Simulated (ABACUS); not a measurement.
The system is TiPbO3.

```
Pb Ti O
1.0
     3.87955    0.00000    0.00000
     0.00000    3.87955    0.00000
     0.00000    0.00000    4.28589
Pb Ti O
1 1 3
Direct
  0.00000 0.00000 0.12359
  0.50000 0.50000 0.58251
  0.50000 0.50000 0.99578
  0.50000 0.00000 0.49416
  0.00000 0.50000 0.49416
```

The cell is a database's computed one.

| Item | Value |
| --- | --- |
| Program | ABACUS 3.10.1 |
| Task | single point |
| Functional | PBE |
| Potentials or basis | PseudoDojo NC SR 0.4.1 PBE standard |
| Cutoff | 1143 eV |
| Density cutoff | 4572 eV |
| Basis | plane waves |
| k mesh | 7 × 7 × 6 |
| Occupations | fermi-dirac, width 0.05 eV |
| Spin | no spin polarisation |

On this cell: pressure 3.3 GPa; largest force 0.166 eV/Å; band gap on the k mesh 1.94 eV, indirect (least direct gap 2.43 eV).

The same run follows on a disturbed copy (atoms moved at random, drawn with an rms of 0.05 Å):

```xyz
5
Lattice="3.8796 0.0000 0.0000 0.0000 3.8796 0.0000 0.0000 0.0000 4.2859" Properties=species:S:1:pos:R:3 pbc="T T T"
Pb    0.0060   -0.0136    0.5051
Ti    1.9373    1.9690    2.4274
O     2.0107    1.9258    4.3159
O     1.9612    0.0242    2.1095
O    -0.0185    1.9612    2.1198
```

**Question.** What changes?

**Answer.** The energy moves by +25.9 meV/atom; pressure 0.6 GPa; largest force 1.538 eV/Å; band gap on the k mesh 1.60 eV, indirect (least direct gap 2.26 eV).

Forces on the atoms (eV/Å):
```
Pb  -0.077  0.129 -0.454
Ti   0.118 -0.167  1.524
O   -0.350  0.189 -1.423
O   -0.183 -0.150  0.196
O    0.492  0.000  0.156
```

Stress tensor (GPa, compression positive):
```
 3.14  0.03 -0.33
 0.03  2.98 -0.17
-0.33 -0.17 -4.35
```

Caveats: there are fewer bands than atomic start orbitals, so a level may be missed at k points of high symmetry; spin-orbit coupling is left out, which as a rule narrows the gap of such compounds by several tenths of an eV; an odd mesh through Γ misses points on the zone boundary, where band edges often lie.

Of two timed runs behind this (PBE single point; inputs of 5 atoms), the shorter took 30 s of wall time and the longer 1.8 min, on 4 MPI ranks of Intel Xeon Platinum 8488C (Sapphire Rapids). Launch command: `OMP_NUM_THREADS=1 mpirun -np 4 abacus > log`. The hosts were shared, so the times are rough.
